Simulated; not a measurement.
# Deforming SiO2

```yaml
crystal:
  lattice:
    - [4.18010, 0.00000, 0.00000]
    - [0.00000, 4.18010, 0.00000]
    - [0.00000, 0.00000, 2.66780]
  atoms:
    - { symbol: Si, position: [0.00000, 0.00000, 0.00000] }
    - { symbol: Si, position: [0.50000, 0.50000, 0.50000] }
    - { symbol: O, position: [0.30670, 0.30670, 0.00000] }
    - { symbol: O, position: [0.19330, 0.80670, 0.50000] }
    - { symbol: O, position: [0.69330, 0.69330, 0.00000] }
    - { symbol: O, position: [0.80670, 0.19330, 0.50000] }
```

Atoms are numbered in the order listed.

The cell is COD entry 9001276, as deposited and not checked against the literature; nothing was relaxed.

All numbers below come from DFT, PBEsol, PAW with the program's default frozen-core files, scalar-relativistic.

Sampling and basis: a Γ-centred 6×6×9 k mesh, Fermi–Dirac smearing of 0.03 eV, cutoff 420 eV, no spin polarisation; the PAW files were made with PBE, and the program remakes their frozen cores for this functional.

The unchanged cell is at 3.92 GPa.

Semilocal functionals give too small gaps.

x, y and z are the Cartesian axes of the cell as listed; fractional coordinates follow a strain, and an engineering shear is twice the off-diagonal strain component.

**Question.** With this change (equal xy, yz and zx engineering shear strains of -3 %), what becomes of the energy and stress and forces and gap?

**Answer.** Energy change +18.8 meV/atom; stress change (xx, yy, zz, yz, xz, xy) 1.03, 1.03, 0.92, 7.94, 7.94, 9.80 GPa, compression positive; change of the force on O3 (-0.105, -0.105, -0.243) eV/Å; gap on the k mesh 5.57 → 5.50 eV.

**Question.** With this change (equal xy, yz and zx engineering shear strains of -1 %), what becomes of the energy and stress and forces and gap?

**Answer.** Energy change +2.0 meV/atom; stress change (xx, yy, zz, yz, xz, xy) 0.11, 0.11, 0.10, 2.58, 2.58, 3.20 GPa, compression positive; change of the force on O3 (-0.026, -0.026, -0.072) eV/Å; gap on the k mesh 5.57 → 5.57 eV.

**Question.** With this change (equal xy, yz and zx engineering shear strains of +2 %), what becomes of the energy and stress and forces and gap?

**Answer.** Energy change +7.9 meV/atom; stress change (xx, yy, zz, yz, xz, xy) 0.45, 0.45, 0.37, -4.97, -4.97, -6.20 GPa, compression positive; change of the force on O5 (-0.029, -0.029, -0.125) eV/Å; gap on the k mesh 5.57 → 5.54 eV.

Timing: 4 timed runs behind this (inputs of 6 atoms) took 3 to 41 s of wall time each, on 2 threads of Arm Neoverse N1 or Arm Neoverse V2. Launch command: `dft run input.yaml --threads 2 --pin off --max-ram 8192MiB --backend cpu --events-out ev --progress --plain --runs-dir out`. The hosts were shared, so the times are rough. The program was a development build.
